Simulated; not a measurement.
Crystal: SnSb.

```xyz
2
Lattice="0.0000 3.0650 3.0650 3.0650 0.0000 3.0650 3.0650 3.0650 0.0000" Properties=species:S:1:pos:R:3 pbc="T T T"
Sb    3.0650    3.0650    3.0650
Sn    0.0000    0.0000    0.0000
```

Measurements of this composition are mostly on another form, of space group No. 166.

| Property | Result |
| --- | --- |
| Program | unnamed code |
| Task | single point |
| Functional | PBE |
| Potentials or basis | built-in PAW |
| Cutoff | 420 eV (not typed: the program's choice for these potentials) |
| k mesh | 8 × 8 × 8 |
| Occupations | fermi-dirac, width 0.05 eV |
| Spin | no spin polarisation |

On this cell: pressure 1.6 GPa; largest force zero by symmetry; band gap on the k mesh none (metal or under the smearing width).

The same run follows on a disturbed copy (atoms moved at random, drawn with an rms of 0.05 Å):

```
Sb Sn
1.0
     0.00000    3.06500    3.06500
     3.06500    0.00000    3.06500
     3.06500    3.06500    0.00000
Sb Sn
1 1
Direct
  0.49984 0.50288 0.50096
  0.99172 0.00698 0.00747
```

**Question.** What changes?

**Answer.** The energy (extrapolated to zero smearing) moves by +0.6 meV/atom; pressure 1.6 GPa; largest force 0.072 eV/Å; band gap on the k mesh none (metal or under the smearing width).

Forces in eV/Å, atoms in the order of the input:
```
Sb   0.067 -0.010 -0.025
Sn  -0.067  0.010  0.025
```

Stress tensor (GPa, compression positive):
```
1.65 0.00 0.00
0.00 1.56 0.00
0.00 0.00 1.57
```

Run times: of two timed runs behind this (PBE single point; inputs of 2 atoms), the shorter needed 1.4 s of wall time and the longer 15 s, on one thread of Intel Xeon at 2.3 GHz. Launch command: `dft run input.yaml --threads 1 --pin off --max-ram 3584MiB --backend cpu --events-out ev --progress --plain --runs-dir out`. The hosts were shared with other jobs. The program was a development build.
